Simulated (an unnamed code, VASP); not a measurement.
# Os: VASP and the unnamed code over several settings

```
CELL_PARAMETERS angstrom
2.69715 0.00000 0.00000
-1.34857 2.33580 0.00000
0.00000 0.00000 4.26132
ATOMIC_POSITIONS crystal
Os 0.66667 0.33333 0.75000
Os 0.33333 0.66667 0.25000
```

Change from the starting cell: volume scaled by 0.96.

Single points on this cell with VASP 6.6.1 and the unnamed code. Each row is one pair of runs. Alike in all rows: spin: off; k mesh: 11 × 11 × 6; smearing: fermi-dirac, width 0.05 eV; VASP's potentials, cutoff: VASP PAW PBE potentials, release 64 (Os), 520 eV.

| level | unnamed code's potentials, cutoff | gap on the k mesh at the Fermi level (eV), VASP | gap on the k mesh at the Fermi level (eV), the unnamed code | pressure (GPa), VASP | pressure (GPa), the unnamed code | largest component of the traceless stress (GPa), VASP | largest component of the traceless stress (GPa), the unnamed code |
| --- | --- | --- | --- | --- | --- | --- | --- |
| PBE | unnamed-code PAW, 420 eV | none | none | 29.0 | 28.5 | 1.07 | 1.17 |
| PBE | unnamed-code PAW earlier set, 480 eV | none | none | 29.0 | 28.7 | 1.07 | 1.13 |
| PBE | unnamed-code PAW earlier set, 700 eV | none | none | 29.0 | 28.7 | 1.07 | 1.13 |
| PBE | PseudoDojo stringent (PBE files), 1007 eV | none | none | 29.0 | 27.9 | 1.07 | 1.15 |
| PBE | PseudoDojo standard (PBE files), 1007 eV | none | none | 29.0 | 27.9 | 1.07 | 1.15 |

Pressure (GPa): the two programs differ by at most 1.17; largest component of the traceless stress (GPa): the two programs differ by at most 0.107.

A gap of «none» marks a metal or a gap that the smearing closes.

Wall times: PBE single point in the unnamed code (5 runs), 1.6 to 2.8 s each on 1 to 2 threads. They ran on various AMD EPYC, Arm Neoverse and Intel Xeon processors. The hosts were shared, and the unnamed code was a development build.
